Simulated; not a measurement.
**YbS: the effect of fixed moment**

Crystal: YbS.

```
Yb S
1.0
     0.00000    2.83850    2.83850
     2.83850    0.00000    2.83850
     2.83850    2.83850    0.00000
Yb S
1 1
Cartesian
  2.8385 2.8385 2.8385
  0.0000 0.0000 0.0000
```

Alike in all runs:

```yaml
Program: an electronic-structure code
Task: single point
Functional: PBEsol
Potentials_or_basis: built-in PAW
Cutoff: "420 eV (not typed: the program's choice for these potentials)"
k_mesh: 7 × 7 × 7
Occupations: fermi-dirac, width 0.05 eV
```

Q: One run gave: energy over the lowest run 357.2 meV/atom; pressure -7.8 GPa. Which fixed moment did it use?
A. 0.5
B. 2
C. 1.2
D. 1.5
E. 1

A: E.

```csv
fixed moment,spin,starting moments,energy over the lowest run (meV/atom),pressure (GPa)
0,"collinear spin, program default start",-,0.0,-6.3
0.2,"collinear spin, ferromagnetic start","[0.2, 0.0] μB",15.9,-6.5
0.5,"collinear spin, ferromagnetic start","[0.5, 0.0] μB",95.1,-6.8
0.8,"collinear spin, ferromagnetic start","[0.8, 0.0] μB",232.1,-7.5
1,"collinear spin, ferromagnetic start","[1.0, 0.0] μB",357.2,-7.8
1.2,"collinear spin, ferromagnetic start","[1.2, 0.0] μB",509.9,-8.2
1.5,"collinear spin, ferromagnetic start","[1.5, 0.0] μB",774.9,-8.9
2,"collinear spin, ferromagnetic start","[2.0, 0.0] μB",1292.1,-9.1
```

Caveats: the total moment is fixed, so each spin has its own Fermi level; the PAW data sets come from PBE, with cores solved anew for the run's functional, which leaves a small shift of forces and pressure; the thresholds are loose for stress.

Time and hardware: 8 timed runs behind this (PBEsol single point; inputs of 2 atoms) took 1 to 2.7 s of wall time each (median 1.9 s), on 2 threads of Arm Neoverse V2. Launch command: `dft run input.yaml --threads 2 --pin off --max-ram 5632MiB --backend cpu --events-out ev --progress --plain --runs-dir out`. The hosts were shared with other jobs. The program was a development build.
